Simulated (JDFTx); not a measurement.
SnS2 (Berndtite-2T):

```
CELL_PARAMETERS angstrom
3.63900 0.00000 0.00000
-1.81950 3.15147 0.00000
0.00000 0.00000 5.86800
ATOMIC_POSITIONS crystal
Sn 0.00000 0.00000 0.00000
S 0.66667 0.33333 0.75000
S 0.33333 0.66667 0.25000
```

Base run:

- Program: JDFTx 1.7.0 (patched build)
- Functional: PBE
- Potentials or basis: PseudoDojo-SR-PBE-0.5-standard with smoothed tails
- Cutoff: 980 eV
- Density cutoff: 7837 eV
- k mesh: 8 × 8 × 5
- Occupations: fermi-dirac, width 0.05 eV
- Spin: no spin polarisation

Its results: band gap on the k mesh 1.44 eV, indirect (least direct gap 1.95 eV); pressure 4.6 GPa; largest force 0.288 eV/Å.

Task: The run is repeated on the same cell with these changes: functional from PBE to PBEsol; potentials or basis from PseudoDojo-SR-PBE-0.5-standard with smoothed tails to PseudoDojo-SR-PBEsol-0.4.1-standard with smoothed tails. What comes out?

Result: Band gap on the k mesh 1.35 eV, indirect (least direct gap 1.85 eV); pressure 1.5 GPa; largest force 0.140 eV/Å.

Caveats: spin-orbit coupling is left out, which moves the levels of the heavy elements; an odd mesh through Γ misses points on the zone boundary, where band edges often lie; this functional lacks dispersion, which binds the layers, so the pressure and a relaxed spacing across them are unreliable.

Wall times with 3 atoms in the input: PBEsol single point, 2.8 min on one thread of Arm Neoverse V2; PBE single point, 3.5 min on one thread of Arm Neoverse V1. Launch command: `jdftx -c 1 -i SnS2.in -o SnS2.out`. This isn't a like-for-like benchmark. The hosts were shared with other jobs, which can slow a run.
